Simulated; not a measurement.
Relaxed lattice of HfS against the functional

Method: plane-wave DFT with PAW (420 eV, 500 eV for r²SCAN). Each run relaxes cell and atoms to zero pressure from this start:

```
Hf S
1.0
     3.38520    0.00000    0.00000
    -1.69260    2.93167    0.00000
     0.00000    0.00000    3.42924
Hf S
1 1
Direct
  0.00000 0.00000 0.00000
  0.66667 0.33333 0.50000
```

```
Γ-centred k-mesh : 12×12×12
occupation rule  : Gaussian smearing, 0.1 eV
spin treatment   : unpolarised
```

Lengths are those of the conventional cell, space group P-6m2.

Question: Order by relaxed volume, smallest first.
A. LDA
B. PBEsol
C. r2SCAN
D. PBE

Answer: A (16.27 Å³/atom), B (16.64 Å³/atom), C (17.12 Å³/atom), D (17.26 Å³/atom).

```json
{"functional": "LDA", "a (Å)": "3.336", "c (Å)": "3.378", "volume (Å³/atom)": "16.27", "gap on mesh (eV)": "metal"}
{"functional": "PBEsol", "a (Å)": "3.358", "c (Å)": "3.407", "volume (Å³/atom)": "16.64", "gap on mesh (eV)": "metal"}
{"functional": "PBE", "a (Å)": "3.399", "c (Å)": "3.451", "volume (Å³/atom)": "17.26", "gap on mesh (eV)": "metal"}
{"functional": "r2SCAN", "a (Å)": "3.394", "c (Å)": "3.434", "volume (Å³/atom)": "17.12", "gap on mesh (eV)": "metal"}
```

Cost: 4 runs of about 3.3 core-minutes in all, on Intel Xeon Processor @ 2.70GHz (shared hosts).